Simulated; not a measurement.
## SrGaGeH: frozen-core PAW against all-electron methods

```xyz
4
Lattice="4.2221 0.0000 0.0000 -2.1111 3.6564 0.0000 0.0000 0.0000 4.9691" Properties=species:S:1:pos:R:3 pbc="T T T"
Sr    0.0000    0.0000    0.0000
Ga    2.1111    1.2188    2.7752
Ge    0.0000    2.4376    2.1874
H     2.1111    1.2188    4.5000
```

Atom numbers follow the list: Sr1, Ga2, Ge3, H4.

The cell is COD entry 4124013, as deposited and not checked against the literature; nothing was relaxed.

Levels of theory: DFT, PBE, PAW with the program's default frozen-core files, scalar-relativistic; DFT, PBE, all-electron LAPW, scalar-relativistic.

For PAW: a Γ-centred 8×8×6 k mesh, Fermi–Dirac smearing of 0.03 eV, cutoff 420 eV, no spin polarisation. LAPW targets a basis error of 1 meV/atom. The runs share mesh, smearing and spin set-up. Plane-wave (PAW) pressures include the program's estimate of the Pulay term.

Stress and pressure are positive in compression.

Levels count from the top of the valence band.

PAW results:

```csv
quantity,PAW
pressure (GPa),1.38
stress xx (GPa),1.40
stress zz (GPa),1.34
"force on Sr1, z (eV/Å)",0.033
"force on Ga2, z (eV/Å)",-0.113
"force on Ge3, z (eV/Å)",-0.100
"force on H4, z (eV/Å)",0.179
band gap (eV),0.513
highest filled level at Γ (eV),-0.561
lowest empty level at Γ (eV),0.736
highest filled level at L (eV),-1.686
lowest empty level at L (eV),1.435
highest filled level at M (eV),-0.777
lowest empty level at M (eV),0.570
```

(1) What does all-electron LAPW give for the same quantities?

## Answers

(1) 
```json
{"quantity": "pressure (GPa)", "LAPW": "1.38"}
{"quantity": "stress xx (GPa)", "LAPW": "1.40"}
{"quantity": "stress zz (GPa)", "LAPW": "1.33"}
{"quantity": "force on Sr1, z (eV/Å)", "LAPW": "0.033"}
{"quantity": "force on Ga2, z (eV/Å)", "LAPW": "-0.110"}
{"quantity": "force on Ge3, z (eV/Å)", "LAPW": "-0.100"}
{"quantity": "force on H4, z (eV/Å)", "LAPW": "0.177"}
{"quantity": "band gap (eV)", "LAPW": "0.517"}
{"quantity": "highest filled level at Γ (eV)", "LAPW": "-0.561"}
{"quantity": "lowest empty level at Γ (eV)", "LAPW": "0.739"}
{"quantity": "highest filled level at L (eV)", "LAPW": "-1.686"}
{"quantity": "lowest empty level at L (eV)", "LAPW": "1.437"}
{"quantity": "highest filled level at M (eV)", "LAPW": "-0.776"}
{"quantity": "lowest empty level at M (eV)", "LAPW": "0.570"}
```

Time and hardware: of two timed runs behind this (inputs of 4 atoms), the shorter needed 39 s of wall time and the longer 75 s, on one thread of Intel Xeon 6975P-C (Granite Rapids). Launch command: `dft run input.yaml --threads 1 --pin off --max-ram 3072MiB --backend cpu --events-out ev --progress --plain --runs-dir out`. The hosts were shared, so the times are rough. The program was a development build.
